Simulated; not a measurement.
**Debugging a calculation of Ni₃Ge**

Intended: Ni₃Ge, PBE, plane waves and PAW. The input:

```yaml
crystal:
  lattice:
    - [3.5303341067, 0.0, 0.0]
    - [0.0, 3.5303341067, 0.0]
    - [0.0, 0.0, 3.5303341067]
  atoms:
    - { symbol: Ni, position: [0.5, 0.0, 0.5] }
    - { symbol: Ni, position: [0.0, 0.5, 0.5] }
    - { symbol: Ni, position: [0.5, 0.5, 0.0] }
    - { symbol: Ge, position: [0.0, 0.0, 0.0] }
basis:
  ecutwfc: 420
kpoints:
  mp_grid: { grid: [12, 12, 12] }
hamiltonian:
  xc: scan2
scf:
  occupations: { method: gaussian, width: 0.1 }
output:
  forces: true
  stress: true
  eigenvalues: true
```

Command:

```bash
dft run input.yaml --threads 1 --pin off --max-ram 2560MiB --backend cpu --events-out ev --progress --plain --runs-dir out
```

From the log:

```text
Error: YAML parse error: error: line 16 column 7: hamiltonian.xc: unknown variant `scan2`, expected one of `lda`, `lda-pw`, `pw92`, `pbe`, `pbesol`, `rpbe`, `revpbe`, `blyp`, `pbe0`, `revpbe0`, `b3lyp`, `b3lyp5`, `hse06`, `wpbeh`, `hiss`, `lc_wpbe`, `cam_b3lyp`, `hf`, `r2scan`, `r2scanh`, `r2scan0`, `r2scan50`
  --> <input>:16:7
   |
14 |   mp_grid: { grid: [12, 12, 12] }
15 | hamiltonian:
16 |   xc: scan2
   |       ^ hamiltonian.xc: unknown variant `scan2`, expected one of `lda`, `lda-pw`, `pw92`, `pbe`, `pbesol`, `rpbe`, `revpbe`, `blyp`, `pbe0`, `revpbe0`, `b3lyp`, `b3lyp5`, `hse06`, `wpbeh`, `hiss`, `lc_wpbe`, `cam_b3lyp`, `hf`, `r2scan`, `r2scanh`, `r2scan0`, `r2scan50`
17 | scf:
18 |   occupations: { method: gaussian, width: 0.1 }
   |
```

**Question.** Why did this happen?

**Answer.** The fault is a functional's name that the program doesn't know. The name isn't in the program's list. The cure is a listed name.

Mended input, as a difference:

```diff
 hamiltonian:
-  xc: scan2
+  xc: pbe
```

Result of the mended run: a pressure of 8.44 GPa, no gap.

Time of the mended run: 8.7 s on 1 thread of Intel(R) Xeon(R) Platinum 8259CL CPU @ 2.50GHz (Skylake/Cascade Lake), with other jobs on the host, peak memory 0.46 GiB.